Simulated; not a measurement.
# Ti2H2Pd: varying the input

The task: vary one input for Ti2H2Pd at random, run each variation, and where one fails, undo its changes one group at a time.

Program: an electronic-structure code. Level of theory: DFT PBE, scalar-relativistic, plane waves, PAW for the reference; the trials change it, as their inputs show. These are calculated values, not measurements.

2 further runs of the same task are left out: 2 set aside as unsound or not needed.

**1. The structure to begin with**

Symmetry: I4/mmm, No. 139, tetragonal system. The conventional cell has a = 2.859 Å, b = 2.859 Å, c = 12.533 Å, α = 90.00°, β = 90.00°, γ = 90.00°. Ti (site symmetry 4mm) is surrounded by 5 H at 1.93 to 2.05 Å. H (site symmetry 4mm) has 5 Ti at 1.93 to 2.05 Å and 1 Pd at 2.33 Å as nearest neighbours. Around Pd (site symmetry 4/mmm) lie 2 H at 2.33 Å.

As a file:

```cif
data_structure
_symmetry_space_group_name_H-M 'I4/mmm'
_symmetry_Int_Tables_number 139
_cell_length_a 2.8590
_cell_length_b 2.8590
_cell_length_c 12.5328
_cell_angle_alpha 90.000
_cell_angle_beta 90.000
_cell_angle_gamma 90.000
_cell_volume 102.44
loop_
_atom_site_label
_atom_site_type_symbol
_atom_site_symmetry_multiplicity
_atom_site_Wyckoff_symbol
_atom_site_fract_x
_atom_site_fract_y
_atom_site_fract_z
_atom_site_occupancy
Ti1 Ti 4 e 0.50000 0.50000 0.15968 1
H1 H 4 e 0.00000 0.00000 0.18613 1
Pd1 Pd 2 a 0.00000 0.00000 0.00000 1
```

The structure comes from the Materials Project (structure only); it is used as listed.

**2. The reference input**

The input, input.yaml:

```yaml
crystal:
  lattice:
    - [-1.429498, 1.429498, 6.266405]
    - [1.429498, -1.429498, 6.266405]
    - [1.429498, 1.429498, -6.266405]
  atoms:
    - { symbol: Ti, position: [0.659677, 0.659677, 0.0] }
    - { symbol: Ti, position: [0.340323, 0.340323, 0.0] }
    - { symbol: H, position: [0.186132, 0.186132, 0.0] }
    - { symbol: H, position: [0.813868, 0.813868, 0.0] }
    - { symbol: Pd, position: [0.0, 0.0, 0.0] }
basis:
  ecutwfc: 420
kpoints:
  mp_grid: { grid: [8, 8, 8] }
hamiltonian:
  xc: pbe
scf:
  occupations: { method: gaussian, width: 0.1 }
output:
  forces: true
  stress: true
  eigenvalues: true
```

Its results, from an earlier run: -2401.2678 eV/atom at zero smearing, pressure -0.85 GPa, largest force 0.002 eV/Å, no gap on the mesh, in 6 SCF cycles and 8.7 s.

Settings here are deliberately varied, not converged. Energies are extrapolated to zero smearing. Many trials also carry a cap on SCF cycles, which stays when other changes are undone.

**3. Trial 1**

input.yaml: that of step 2 with these lines changed.

```diff
@@ -11,2 +11,3 @@
     - { symbol: Pd, position: [0.0, 0.0, 0.0] }
+total_charge: -0.5
 basis:
@@ -18,3 +19,3 @@
 scf:
-  occupations: { method: gaussian, width: 0.1 }
+  occupations: { method: gaussian, width: 0.011 }
 output:
```

The run is started by

```
> dft run input.yaml --threads 1 --pin off --max-ram 1331MiB --backend cpu --events-out ev --progress --plain --runs-dir out
```

Output, cut to the lines that bear on the results:

```text
[...]
SCF converged after 9 iterations
Free energy (F): -11998.452701 eV
[...]
E sigma→0 (E₀):  -11998.452451 eV
Entropy (-TS):   -0.000499 eV (-0.100 meV/atom)
Fermi energy:    15.831915 eV
[...]
--- Forces (eV/Å), atoms counted from 1 ---
  atom   1  Ti     0.00000000    -0.00000000     0.00486656
  atom   2  Ti     0.00000000     0.00000000    -0.00486656
  atom   3  H      0.00000000     0.00000000     0.06718774
  atom   4  H      0.00000000     0.00000000    -0.06718774
  atom   5  Pd    -0.00000000     0.00000000    -0.00000000
[...]
--- Stress (GPa, compression-positive) ---
       -9.949602      -0.000000       0.000000
       -0.000000      -9.949602       0.000000
        0.000000       0.000000      -4.235261
  P = ⅓ Tr σ = -8.0448 GPa (-80.448 kbar)
--- Band table (eV; the first three rows and the last of 59) ---
[...]
```

It took 11 s on 1 thread of an x86-64 CPU, shared host; peak memory 0.39 GiB.

The run converges in 9 SCF iterations on 59 irreducible k-points: pressure -8.04 GPa (with the neutralising background of the charged cell), largest force 0.067 eV/Å, no gap on the mesh.

**4. Trial 2**

input.yaml: that of step 2 with these lines changed.

```diff
@@ -12,5 +12,5 @@
 basis:
-  ecutwfc: 420
+  ecutwfc: 150
 kpoints:
-  mp_grid: { grid: [8, 8, 8] }
+  mp_grid: { grid: [4, 9, 8] }
 hamiltonian:
@@ -23 +23,4 @@
   eigenvalues: true
+magnetization:
+  spin_polarized: true
+  initial_magnetization: 2.0
```

The run is started by

```
> dft run input.yaml --threads 1 --pin off --max-ram 1331MiB --backend cpu --events-out ev --progress --plain --runs-dir out
```

Output, cut to the lines that bear on the results:

```text
Warning: basis.ecutwfc = 150 eV is below the records' recommended 420 eV, and the density's cutoff is lower with it unless basis.ecutrho_ratio is high enough to keep the records' density cutoff: compare with a run at a higher cutoff
Warning: crystal.symmetry: narrowed to the stabiliser of the k-point mesh — unitary ops 16 → 2; excluded 14 operations that carry a point of the 4×9×8 mesh (shift [0, 0, 0]) off the mesh (the run samples exactly the mesh kpoints.mp_grid names, as under crystal.symmetry.detect: false, and [...]
Warning: RAYON_NUM_THREADS=1 ignored (pool sized by the plan → 1); use --threads N
[...]
Pseudopotentials: kind: paw
Pseudopotential: Ti, paw, valence charge 12, recommended cutoff 420 eV (normal), Ti.paw
Pseudopotential: H, paw, valence charge 1, recommended cutoff 420 eV (normal), H.paw
Pseudopotential: Pd, paw, valence charge 18, recommended cutoff 420 eV (normal), Pd.paw
Functional definition: PBE
[...]
Crystal: 5 atoms, lattice volume = 51.221 Å³
Basis set: ecut = 150 eV, 209 PW (Γ), FFT grids on a1+a3, a2+a3, a3, exchange–correlation on 30×30×54 points (8 copies of the dense FFT grid, shifted against one another)
Bands: 28, of which v1, the nominal top of the filled ones, is band 22 counted from 1 (21 counted from 0)
[...]
WARN: the starting moments were not kept: the SCF closed with an absolute magnetisation of 1.3e-5 μB, where they sum to 2 μB in size (5 sites). That is at most 0.1 of that sum. Measured as dr2_m measures the in/out step, that magnetisation stands 3.1e-11 eV from none, at or under the [...]
SCF converged after 15 iterations
Magnetization: 0.0000 μB (22.0000 up, 22.0000 down)
Absolute magnetization: 0.0000 μB (∫|ρ↑−ρ↓|, with the PAW one-centre terms)
Spin contamination: 0.0000 ħ² per cell (⟨S²⟩ above its minimum at these occupations)
Per-site moments (μB) at R_I (Å): [(3.031280369876344e-6, 0.7971341840178753), (3.0312803699030785e-6, 0.7971341840178752), (-8.299026522264445e-8, 0.7971341840178752), (-8.299026518369568e-8, 0.7971341840178753), (-3.3479958223556644e-8, 0.9622622587544999)]
Free energy (F): -11899.355419 eV
[...]
E sigma→0 (E₀):  -11899.348651 eV
Entropy (-TS):   -0.013536 eV (-2.707 meV/atom)
Fermi energy:    16.123288 eV
[...]
--- Forces (eV/Å), atoms counted from 1 ---
  atom   1  Ti    -0.01438344     0.01754831    -2.57274880
  atom   2  Ti     0.01438344    -0.01754831     2.57274880
  atom   3  H      0.00253844     0.00457188    -0.48087044
  atom   4  H     -0.00253844    -0.00457188     0.48087044
  atom   5  Pd     0.00000000     0.00000000     0.00000000
[...]
--- Stress (GPa, compression-positive) ---
      -61.379387       0.556471      -0.764714
        0.556471     -60.037874      -0.841403
       -0.764714      -0.841403     -67.355240
  P = ⅓ Tr σ = -62.9242 GPa (-629.242 kbar)
--- Band table (eV; the first three rows and the last of 292) ---
[...]
```

Run time: 30 s. Hardware: 1 thread of an x86-64 CPU, shared host; peak memory 0.43 GiB.

The run converges in 15 SCF iterations on 146 irreducible k-points: energy 21.40 eV per atom above the reference, pressure -62.92 GPa, largest force 2.573 eV/Å, no gap on the mesh, cell moment 0.00 μB. It warns that the cutoff lies under the recommended one; that the starting moments were lost; that the mesh lowers the symmetry.

**5. Trial 3**

The input, input.yaml:

```yaml
crystal:
  lattice:
    - [-1.429498, 1.429498, 6.266405]
    - [1.429498, -1.429498, 6.266405]
    - [1.429498, 1.429498, -6.266405]
  atoms:
    - { symbol: Ti, position: [1.394677, 1.380677, 0.127] }
    - { symbol: Ti, position: [1.075323, 1.061323, 0.127] }
    - { symbol: H, position: [0.921132, 0.907132, 0.127] }
    - { symbol: H, position: [1.548868, 1.534868, 0.127] }
    - { symbol: Pd, position: [0.735, 0.721, 0.127] }
basis:
  ecutwfc: 420
  ecutrho_ratio: 6
kpoints:
  mp_grid: { grid: [2, 2, 2] }
hamiltonian:
  xc: revpbe
scf:
  occupations: { method: gaussian, width: 0.1 }
  lower_state_search: "off"
  mixing: { preconditioner: ldos, q_tf: 0.67 }
  initial_density: { chi_scale: 0, normalization: atom }
  eigensolver: { mixed_precision: false }
  max_iter: 93
output:
  forces: true
  stress: true
  eigenvalues: true
```

The run is started by

```
> dft run input.yaml --threads 1 --pin off --max-ram 1331MiB --backend cpu --events-out ev --progress --plain --runs-dir out
```

Output:

```text
Error: inconsistent input (scf.mixing.q_tf, scf.mixing.preconditioner): is only consumed by preconditioner: auto | kerker | kerker_dos | resta | local_kerker
```

Wall time 0.03 s (1 thread, shared host); peak memory 0.05 GiB.

The program refuses the input.

**6. Trial 3, with the mixing set back**

input.yaml: that of step 5 with these lines changed.

```diff
@@ -21,4 +21,2 @@
   lower_state_search: "off"
-  mixing: { preconditioner: ldos, q_tf: 0.67 }
-  initial_density: { chi_scale: 0, normalization: atom }
   eigensolver: { mixed_precision: false }
```

The run is started by

```
> dft run input.yaml --threads 1 --pin off --max-ram 1331MiB --backend cpu --events-out ev --progress --plain --runs-dir out
```

Output, cut to the lines that bear on the results:

```text
[...]
SCF converged after 7 iterations
Free energy (F): -12017.662575 eV
[...]
E sigma→0 (E₀):  -12017.645648 eV
Entropy (-TS):   -0.033855 eV (-6.771 meV/atom)
Fermi energy:    15.526544 eV
[...]
--- Forces (eV/Å), atoms counted from 1 ---
  atom   1  Ti     0.00000000    -0.00000000     0.48302036
  atom   2  Ti     0.00000000    -0.00000000    -0.48302036
  atom   3  H      0.00000000    -0.00000000    -0.23240872
  atom   4  H      0.00000000    -0.00000000     0.23240872
  atom   5  Pd    -0.00000000    -0.00000000    -0.00000000
[...]
--- Stress (GPa, compression-positive) ---
       -1.452980       0.000000       0.000000
        0.000000      -1.452980      -0.000000
        0.000000      -0.000000      14.039010
  P = ⅓ Tr σ = 3.7110 GPa (37.110 kbar)
--- Band table (eV) ---
  k-point 0: bands = ["-69.0065", "-41.1433", "-41.0915", "-34.7617", "-34.6727", "-34.6727", "-17.5179", "-17.2438", "-17.1469", "-17.1469", "-17.0763", "-17.0763", "6.3614", "8.8526", "10.2757", "11.0580", "13.1958", "13.1958", "13.2526", "14.0858", "14.3604", "15.5270", "16.4940", [...]
[...]
```

Run time: 2.3 s. Hardware: 1 thread of an x86-64 CPU, shared host; peak memory 0.32 GiB.

The run converges in 7 SCF iterations on 4 irreducible k-points: pressure 3.71 GPa, largest force 0.483 eV/Å, no gap on the mesh. Forces of this functional on these PAW sets can be off by 10 %.

**7. Trial 4**

input.yaml: that of step 2 with these lines changed.

```diff
@@ -12,3 +12,3 @@
 basis:
-  ecutwfc: 420
+  ecutwfc: 60
 kpoints:
@@ -16,5 +16,12 @@
 hamiltonian:
-  xc: pbe
+  xc: r2scan
 scf:
   occupations: { method: gaussian, width: 0.1 }
+  mixing:
+    algorithm: broyden
+    ndim: 3
+    preconditioner: local_kerker
+    globalisation: backtrack
+  initial_density: { chi_scale: 0, normalization: atom }
+  max_iter: 87
 output:
@@ -23 +30,2 @@
   eigenvalues: true
+accuracy: high
```

The run is started by

```
> dft run input.yaml --threads 1 --pin off --max-ram 1331MiB --backend cpu --events-out ev --progress --plain --runs-dir out
```

Output, cut to the lines that bear on the results:

```text
Warning: basis.ecutwfc = 60 eV is below the records' recommended 500 eV, and the density's cutoff is lower with it unless basis.ecutrho_ratio is high enough to keep the records' density cutoff: compare with a run at a higher cutoff
Warning: RAYON_NUM_THREADS=1 ignored (pool sized by the plan → 1); use --threads N
[...]
Pseudopotentials: kind: paw
Pseudopotential: Ti, paw, valence charge 12, recommended cutoff 500 eV (meta_gga), Ti.paw
Pseudopotential: H, paw, valence charge 1, recommended cutoff 500 eV (meta_gga), H.paw
Pseudopotential: Pd, paw, valence charge 18, recommended cutoff 500 eV (meta_gga), Pd.paw
Functional definition: r2SCAN
[...]
Crystal: 5 atoms, lattice volume = 51.221 Å³
Basis set: ecut = 60 eV, 51 PW (Γ), FFT grids on a1+a3, a2+a3, a3, exchange–correlation on 60×60×100 points (125 copies of the dense FFT grid, shifted against one another)
Bands: 27, of which v1, the nominal top of the filled ones, is band 22 counted from 1 (21 counted from 0)
Symmetry: 16 space group operations
[...]
SCF converged after 16 iterations
Stability not checked: this state was not tested for a lower state beside it, because the mixer in use, unlike msr1, does not test its closes by its own steps (another_mixer; see scf.mixing.algorithm and scf.lower_state_search)
Free energy (F): -10879.119259 eV
[...]
E sigma→0 (E₀):  -10879.114621 eV
Entropy (-TS):   -0.009276 eV (-1.855 meV/atom)
Fermi energy:    27.370240 eV
[...]
--- Forces (eV/Å), atoms counted from 1 ---
  atom   1  Ti     0.00000000     0.00000000   -13.85616118
  atom   2  Ti     0.00000000     0.00000000    13.85616118
  atom   3  H     -0.00000000     0.00000000    -0.36257305
  atom   4  H     -0.00000000     0.00000000     0.36257305
  atom   5  Pd    -0.00000000     0.00000000    -0.00000000
[...]
--- Stress (GPa, compression-positive) ---
    -3441.390929      -0.000000      -0.000000
       -0.000000   -3441.390929       0.000000
        0.000000       0.000000   -3447.976113
  P = ⅓ Tr σ = -3443.5860 GPa (-34435.860 kbar)
--- Band table (eV; the first three rows and the last of 59) ---
[... band rows left out ...]
[...]
```

It took 6.8 s on 1 thread of an x86-64 CPU, shared host; peak memory 0.3 GiB.

The run converges in 16 SCF iterations on 59 irreducible k-points: pressure -3444 GPa, largest force 13.856 eV/Å, no gap on the mesh. It warns that the cutoff lies under the recommended one.

**8. Trial 5**

input.yaml: that of step 2 with these lines changed.

```diff
@@ -14,3 +14,3 @@
 kpoints:
-  mp_grid: { grid: [8, 8, 8] }
+  mp_grid: { grid: [2, 3, 8] }
 hamiltonian:
```

The run is started by

```
> dft run input.yaml --threads 1 --pin off --max-ram 1331MiB --backend cpu --events-out ev --progress --plain --runs-dir out
```

Output, cut to the lines that bear on the results:

```text
Warning: crystal.symmetry: narrowed to the stabiliser of the k-point mesh — unitary ops 16 → 2; excluded 14 operations that carry a point of the 2×3×8 mesh (shift [0, 0, 0]) off the mesh (the run samples exactly the mesh kpoints.mp_grid names, as under crystal.symmetry.detect: false, and [...]
Warning: RAYON_NUM_THREADS=1 ignored (pool sized by the plan → 1); use --threads N
[...]
Pseudopotentials: kind: paw
Pseudopotential: Ti, paw, valence charge 12, recommended cutoff 420 eV (normal), Ti.paw
Pseudopotential: H, paw, valence charge 1, recommended cutoff 420 eV (normal), H.paw
Pseudopotential: Pd, paw, valence charge 18, recommended cutoff 420 eV (normal), Pd.paw
Functional definition: PBE
[...]
Crystal: 5 atoms, lattice volume = 51.221 Å³
Basis set: ecut = 420 eV, 985 PW (Γ), FFT grids on a1+a3, a2+a3, a3, exchange–correlation on 40×40×90 points (8 copies of the dense FFT grid, shifted against one another)
Bands: 27, of which v1, the nominal top of the filled ones, is band 22 counted from 1 (21 counted from 0)
Symmetry: 2 space group operations
k-points: 26 of 48
[...]
SCF iter   1: F=—  HF=-12006.358722 eV  |F-HF|=—  |Δ(HF+E_count)|=         —  Δρ=6.42e-3  dr2=2.43e-2  ethr=1.77e-3  ⟨swp⟩=3.8  Hψ=2376  notcnv=0
[...]
SCF iter   6: F=-12006.359047 eV  HF=-12006.359047 eV  |F-HF|=4.08e-8  |Δ(HF+E_count)|=   3.73e-9  Δρ=1.38e-5  dr2=8.59e-8  ethr=2.27e-10  ⟨swp⟩=5.8  Hψ=2812  notcnv=0
[...]
SCF converged after 6 iterations
Free energy (F): -12006.359047 eV
[...]
E sigma→0 (E₀):  -12006.348404 eV
Entropy (-TS):   -0.021285 eV (-4.257 meV/atom)
Fermi energy:    15.668671 eV
[...]
--- Forces (eV/Å), atoms counted from 1 ---
  atom   1  Ti     0.01168266    -0.00230107     0.07586040
  atom   2  Ti    -0.01168266     0.00230107    -0.07586040
  atom   3  H     -0.00637539     0.00321573     0.00765478
  atom   4  H      0.00637539    -0.00321573    -0.00765478
  atom   5  Pd     0.00000000     0.00000000     0.00000000
[...]
--- Stress (GPa, compression-positive) ---
       -1.238132      -0.371292       0.108568
       -0.371292      -1.520149      -0.081276
        0.108568      -0.081277      -0.207244
  P = ⅓ Tr σ = -0.9885 GPa (-9.885 kbar)
--- Band table (eV; the first three rows and the last of 26) ---
[... band rows left out ...]
[...]
```

It took 4.2 s on 1 thread of an x86-64 CPU, shared host; peak memory 0.35 GiB.

The run converges in 6 SCF iterations on 26 irreducible k-points: energy 1.93 meV per atom below the reference, pressure -0.99 GPa, largest force 0.077 eV/Å, no gap on the mesh. It warns that the mesh lowers the symmetry.

**9. Summary of the trials**

```
trial                                                                                                            keys drawn  first outcome    set back  last run, energy against the reference (per atom)  its CPU time
    1                                                                                           the charge, the occupations      converged        none                                                n/a          11 s
    2                                                              the wavefunction cutoff, the k-points, the spin settings      converged        none                                           21.40 eV          30 s
    3  the structure, the k-points, the mixing, the density cutoff, the search for lower states, the solver, the functional        refused  the mixing                                                n/a         2.3 s
    4                                       the wavefunction cutoff, the mixing, the functional, the grid and accuracy keys      converged        none                                                n/a         6.8 s
    5                                                                                                          the k-points      converged        none                                          -1.93 meV         4.2 s
```

Of the 5 drawn inputs in this table 4 converged at once. Energies (at zero smearing) are compared only where functional, U, dispersion, potentials, charge, fields and number of atoms are the reference's. The inputs are trials, many of them unsound on purpose. Their numbers show the effect of the settings and aren't properties of the material.
